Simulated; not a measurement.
# TiS2 (P-3m1): further runs

The runs below take TiS2 through relaxation of cell and atoms, with PBEsol.

Everything below comes from runs of the program. Logs are shortened: lines on timing, memory, paths and dates and some standing lists are left out, and cuts for length are marked.

### 1 The crystal as given

Symmetry: P-3m1, No. 164, trigonal system. The conventional cell has a = 3.412 Å, b = 3.412 Å, c = 5.695 Å, α = 90.00°, β = 90.00°, γ = 120.00°. Around Ti (site symmetry -3m) lie 6 S at 2.43 Å. Around S (site symmetry 3m) lie 3 Ti at 2.43 Å.

### 2 Relaxation of cell and atoms, PBEsol, target pressure 20 GPa, at which the enthalpy is minimised

Input file input.yaml:

```yaml
crystal:
  lattice:
    - [3.412, 0.0, 0.0]
    - [-1.706, 2.9548786777, 0.0]
    - [0.0, 0.0, 5.695]
  atoms:
    - { symbol: Ti, position: [0.0, 0.0, 0.0] }
    - { symbol: S, position: [0.6666666667, 0.3333333333, 0.75] }
    - { symbol: S, position: [0.3333333333, 0.6666666667, 0.25] }
kpoints:
  mp_grid: { grid: [9, 9, 5] }
scf:
  occupations: { method: fermi_dirac, width: 0.05 }
hamiltonian:
  xc: pbesol
  pseudopotentials: { kind: all_electron, lapw: { basis_error: 0.002 } }
output:
  forces: true
  stress: true
relax:
  f_tol: 0.005
  max_steps: 60
  cell: { p_target: 20 }
```

Potentials or basis: all-electron LAPW, scalar-relativistic.

Started as:

```
> dft run input.yaml --threads 2 --pin off --max-ram 8192MiB --backend cpu --events-out ev --progress --plain --runs-dir out
```

Standard output:

```text
Warning: RAYON_NUM_THREADS=2 ignored (pool sized by the plan → 2); use --threads N
The last accepted step is kept in <dir> (removed where the run ends without a failure and the disk answers)
LAPW: plane waves up to 8.016 Å⁻¹, error target 2.0e-3 eV per atom; small_component_spin mean_spin; S in spheres of 1.056 Å, 14 of its electrons in bands, Dirac shells []; Ti in spheres of 1.302 Å, 12 of its electrons in bands, Dirac shells [] (how accurate: hamiltonian.pseudopotentials.lapw.basis_error, Limitations)
Engine: dft, aarch64-unknown-linux-gnu
Pseudopotentials: kind: all_electron
Pseudopotential: Ti, LAPW, valence charge 12, lapw/all_electron/scalar/gaussian/Ti, Koelling and Harmon's equation, gaussian nucleus
Pseudopotential: S, LAPW, valence charge 14, lapw/all_electron/scalar/gaussian/S, Koelling and Harmon's equation, gaussian nucleus
Functional definition: PBEsol
  exchange = pbesol_x
  correlation = pbesol_c
Crystal: 3 atoms, lattice volume = 57.417 Å³
Basis set: ecut = 244.7880476037654 eV, 537 PW (Γ), exchange–correlation at level 2
Bands: 24, of which v1, the nominal top of the filled ones, is band 20 counted from 1 (19 counted from 0)
Symmetry: 12 space group operations
Space group: P-3m1 (ITA 164), of the structure as read, at distance tolerance 3.9e-5 Å
k-points: 50 of 405
Non-local potential: Ti, projectors of the file, none
Non-local potential: S, projectors of the file, none
Initial density: superposition of atomic densities (chi_scale 0.1, normalization cell, long waves kept (reshape's long-wave potential 0.09 eV rms))
Initial wavefunctions: plane waves of lowest kinetic energy (no species holds an atomic orbital)
Functional: x = pbesol(κ = 0.804, μ = 0.12345679012345678), c = pbesol(β = 0.046)
iter 1 solved again at ethr=4.37e-3 eV; its pass at ethr=1.00e-1 eV (dr2=1.75e0 eV) is discarded
SCF iter   1: F=—  HF=-44903.462832 eV  |F-HF|=—  |Δ(HF+E_count)|=         —  Δρ=4.87e-2  dr2=1.75e0  ethr=4.37e-3  ⟨swp⟩=2.0  Hψ=8555  notcnv=0
preconditioner: auto → Resta (q_TF=auto, 2.569 Å⁻¹)  ε∞=7.3  [insulator: Δε(μ)=0.741 eV  Ē_g=7.802 eV  σ=0.050 eV  W_gap=1.00  n_scr=22 (ndim 8)  ℏωp=19.6 eV  f_vac=0.017  D(μ)=0.00/eV (n_scr^D=0)  ε∞_Penn≈7.3]
SCF iter   2: F=—  HF=-44903.518098 eV  |F-HF|=—  |Δ(HF+E_count)|=   5.53e-2  Δρ=5.30e-2  dr2=5.36e0  ethr=4.37e-3  ⟨swp⟩=3.0  Hψ=3947  notcnv=0  recentre
preconditioner: auto → LDOS  [metal: Δε(μ)=0.034 eV  Ē_g=6.229 eV  σ=0.050 eV  W_gap=0.17  n_scr=22 (ndim 8)  ℏωp=19.6 eV  f_vac=0.020  D(μ)=1.54/eV (n_scr^D=8)  β→1.0]
SCF iter   3: F=—  HF=-44902.855345 eV  |F-HF|=—  |Δ(HF+E_count)|=   6.63e-1  Δρ=2.79e-2  dr2=5.70e-1  ethr=4.37e-3  ⟨swp⟩=3.0  Hψ=3675  notcnv=0
iter 4 solved again at ethr=3.00e-5 eV; its pass at ethr=1.42e-3 eV (dr2=1.20e-2 eV) is discarded
SCF iter   4: F=—  HF=-44902.644531 eV  |F-HF|=—  |Δ(HF+E_count)|=   2.11e-1  Δρ=2.89e-3  dr2=1.14e-2  ethr=3.00e-5  ⟨swp⟩=2.6  Hψ=6296  notcnv=0
SCF iter   5: F=—  HF=-44902.643469 eV  |F-HF|=—  |Δ(HF+E_count)|=         —  Δρ=5.42e-4  dr2=2.93e-4  ethr=2.84e-5  ⟨swp⟩=2.5  Hψ=3465  notcnv=0
the basis was enlarged: its passes take 80.3 KiB over the memory plan, 2 of 2 planned eigensolver slots
SCF iter   6: F=—  HF=-44902.643368 eV  |F-HF|=—  |Δ(HF+E_count)|=   1.01e-4  Δρ=9.76e-5  dr2=3.62e-6  ethr=7.33e-7  ⟨swp⟩=2.3  Hψ=3445  notcnv=0
SCF iter   7: F=—  HF=-44902.643370 eV  |F-HF|=—  |Δ(HF+E_count)|=   2.76e-6  Δρ=3.00e-5  dr2=1.12e-6  ethr=9.04e-9  ⟨swp⟩=3.0  Hψ=3785  notcnv=0
[... 81 lines left out ...]
SCF iter   2: F=—  HF=-44902.122552 eV  |F-HF|=—  |Δ(HF+E_count)|=   2.01e-7  Δρ=2.26e-5  dr2=3.53e-7  ethr=2.42e-9  ⟨swp⟩=2.3  Hψ=3328  notcnv=0
SCF iter   3: F=-44902.122552 eV  HF=-44902.122552 eV  |F-HF|=3.08e-8  |Δ(HF+E_count)|=   1.16e-7  Δρ=7.46e-6  dr2=5.22e-8  ethr=8.83e-10  ⟨swp⟩=2.1  Hψ=3313  notcnv=0
SCF 7 converged in 3 iterations: F = -44902.122552 eV  dr2 = 5.22e-8
relax step   7: F+E_penalty+E_count = -44902.12255155 eV  Δ(F+E_penalty+E_count) = +1.225e-3 eV  max|allowed force component| = 2.020e-5 eV/Å  Δτ_max = 0.0002 Å  P = +20.000 GPa  Ω = 42.749 Å³  (3 SCF iters, accepted)
Basis set: ecut = 297.9904382449365 eV, 525 PW (Γ), exchange–correlation at level 2
iter 1 solved again at ethr=1.25e-10 eV; its pass at ethr=1.00e-1 eV (dr2=4.99e-8 eV) is discarded
SCF iter   1: F=—  HF=-44902.122628 eV  |F-HF|=—  |Δ(HF+E_count)|=         —  Δρ=1.58e-5  dr2=5.44e-8  ethr=1.25e-10  ⟨swp⟩=6.2  Hψ=9891  notcnv=0  reapply=38
SCF iter   2: F=-44902.122629 eV  HF=-44902.122628 eV  |F-HF|=3.33e-8  |Δ(HF+E_count)|=   3.74e-7  Δρ=8.91e-6  dr2=2.18e-8  ethr=1.25e-10  ⟨swp⟩=2.0  Hψ=3310  notcnv=0
SCF 8 converged in 2 iterations: F = -44902.122629 eV  dr2 = 2.18e-8
relax step   8: F+E_penalty+E_count = -44902.12262853 eV  Δ(F+E_penalty+E_count) = -7.698e-5 eV  max|allowed force component| = 8.390e-5 eV/Å  Δτ_max = 0.0000 Å  P = +20.000 GPa  Ω = 42.749 Å³  stress off target by 1.31e-2 GPa  SCF on the basis re-selected at this cell (its energy is not comparable with the rows above)  (2 SCF iters)
basis re-selected at this cell: Δ(F+E_penalty+E_count) = -7.698e-5 eV, ΔP = +0.000 GPa vs the last step (what re-selecting the basis moved, after the strain that the cell walked since its last selection, with what the two solves' SCF thresholds leave and, on support functions, any second-order correction that the steps lacked; it is no measure of the basis error at this ecutwfc). This SCF's stress stands 1.31e-2 GPa from its target on what of the cell is left free (relax.cell.stress_tol is 5.00e-2 GPa) and its largest allowed force component is 8.39e-5 eV/Å (relax.f_tol is 5.00e-3 eV/Å): within both
SCF converged after 2 iterations
Free energy (F): -44902.122629 eV
Harris-Foulkes:  -44902.122628 eV  (|F-HF|=3.33e-8)
Internal energy: -44902.115046 eV  (E = F + TS)
E sigma→0 (E₀):  -44902.118837 eV
Entropy (-TS):   -0.007583 eV (-2.528 meV/atom)
Fermi energy:    13.237748 eV
--- Per-component energies (eV) ---
  E_band       = -2496.447411
  E_kinetic    = 45228.371498
  E_xc         = -2487.654800
  E_electrostatic = -87642.831744  (all electrons and nuclei)
  E_smearing   = -0.007583  (= −TS)
  E_closure    = 0.000000  (closes the sum)
  E_atoms      = -44882.681952  (free atoms, spherical and without spin; not in F)
  Σ components = -44902.122629   (vs F -44902.122629, Δ=0.00e0)
  Basis errors (estimates in eV, not in F): energy 1.1e-3 per atom: plane waves 1.1e-3 (6.3e-4 summed), levels above the bands 6.9e-31, relativity 1.3e-8, radial functions 4.4e-5, core shells 7.4e-6; eigenvalues (radial functions only) 6.8e-7; not estimated: angular momenta, meshes, grids; target (lapw.basis_error) 2.0e-3; muffin-tin radii S 0.957 Å, Ti 1.180 Å
--- Forces (eV/Å), atoms counted from 1 ---
  atom   1  Ti     0.00000000     0.00000000     0.00000000
  atom   2  S     -0.00000000    -0.00000000    -0.00008390
  atom   3  S      0.00000000     0.00000000     0.00008390
  max |Σ_I F_I| component: 9.25e-18 eV/Å
--- Stress (GPa, compression-positive) ---
       20.007186      -0.000000       0.000000
       -0.000000      20.007186      -0.000000
        0.000000      -0.000000      19.986862
  P = ⅓ Tr σ = 20.0004 GPa (200.004 kbar)
--- Relaxed structure (7 steps of the walk, 7 accepted, 1 SCFs on fresh bases) ---
  F+E_penalty+E_count = -44902.12262853 eV   max|allowed force component| = 8.390e-5 eV/Å   (the final SCF, on the basis selected at the relaxed cell)
  cell:  # Å, volume = 42.7488 Å³
    - [3.128939934203592, 6.586923901652159e-33, -7.486372604353607e-17]
    - [-1.564469967101796, 2.709741469935921, 3.7431863021768043e-17]
    - [-1.2495572093166474e-16, 6.062243203653782e-33, 5.041957034531347]
  atoms:
    - { symbol: Ti, position: [-2.7949442817391866e-35, 1.5841867760117046e-34, 2.0306976599084655e-19] }
    - { symbol: S, position: [0.6666666666666666, 0.33333333333333326, 0.7091053640807672] }
    - { symbol: S, position: [0.33333333333333326, 0.6666666666666665, 0.2908946359192328] }
```

It took 45 s on 2 threads of Arm Neoverse V1, shared host; peak memory 0.36 GiB.

What came out:

| Quantity | Value |
| --- | --- |
| Free energy | -44902.1226 eV |
| Relaxed volume | 14.25 Å³/atom |
| Relaxed cell | a = 3.129 Å, b = 3.129 Å, c = 5.042 Å, α = 90.00°, β = 90.00°, γ = 120.00° |
| Space group after relaxing (to 0.05 Å) | P-3m1 (No. 164) |
| Energy change on relaxing (the enthalpy is what falls) | +173.6 meV/atom |
| Ionic steps | 8 |
| Pressure after relaxing | 20.0 GPa |

Step by step:
| step | energy change (eV) | largest force (eV/Å) | volume (Å³) |
| --- | --- | --- | --- |
| 1 | 0.0000 | 0.2728 | 57.42 |
| 2 | 0.0575 | 0.3904 | 49.50 |
| 3 | 0.3493 | 0.3546 | 44.41 |
| 4 | 0.6214 | 0.1250 | 42.04 |
| 5 | 0.5078 | 0.0053 | 42.85 |
| 6 | 0.5196 | 0.0003 | 42.76 |
| 7 | 0.5208 | 0.0000 | 42.75 |
| 8 | 0.5207 | 0.0001 | 42.75 |

Final structure:
```
Ti S
1.0
     3.12894    0.00000    0.00000
    -1.56447    2.70974    0.00000
     0.00000    0.00000    5.04196
Ti S
1 2
Direct
  0.00000 0.00000 0.00000
  0.66667 0.33333 0.70911
  0.33333 0.66667 0.29089
```

Caveat: the volume moved by over 15 %.

### 3 Relaxation of cell and atoms, PBEsol, target pressure 30 GPa, at which the enthalpy is minimised

input.yaml: that of step 2 with these lines changed.

```diff
@@ -22,2 +22,2 @@
   max_steps: 60
-  cell: { p_target: 20 }
+  cell: { p_target: 30 }
```

Potentials or basis: all-electron LAPW, scalar-relativistic.

Started as:

```
> dft run input.yaml --threads 2 --pin off --max-ram 8192MiB --backend cpu --events-out ev --progress --plain --runs-dir out
```

Wall time 46 s (2 threads of Arm Neoverse V1, shared host); peak memory 0.36 GiB.

Results (log left out):

| Item | Value |
| --- | --- |
| Free energy | -44901.7018 eV |
| Relaxed volume | 13.34 Å³/atom |
| Relaxed cell | a = 3.053 Å, b = 3.053 Å, c = 4.959 Å, α = 90.00°, β = 90.00°, γ = 120.00° |
| Space group after relaxing (to 0.05 Å) | P-3m1 (No. 164) |
| Energy change on relaxing (the enthalpy is what falls) | +313.9 meV/atom |
| Ionic steps | 8 |
| Pressure after relaxing | 30.0 GPa |

Step by step:
```csv
step,energy change (eV),largest force (eV/Å),volume (Å³)
1,0.0000,0.2728,57.42
2,0.0740,0.6486,49.51
3,0.4609,0.7706,43.60
4,1.0447,0.0706,39.55
5,0.9171,0.0067,40.16
6,0.9387,0.0027,40.04
7,0.9417,0.0003,40.02
8,0.9416,0.0003,40.02
```

Final structure:
```
Ti S
1.0
     3.05287    0.00000    0.00000
    -1.52643    2.64386    0.00000
     0.00000    0.00000    4.95882
Ti S
1 2
Cartesian
  0.0000 0.0000 0.0000
  1.5264 0.8813 3.4785
  0.0000 1.7626 1.4803
```

Caveat: the volume moved by over 15 %.
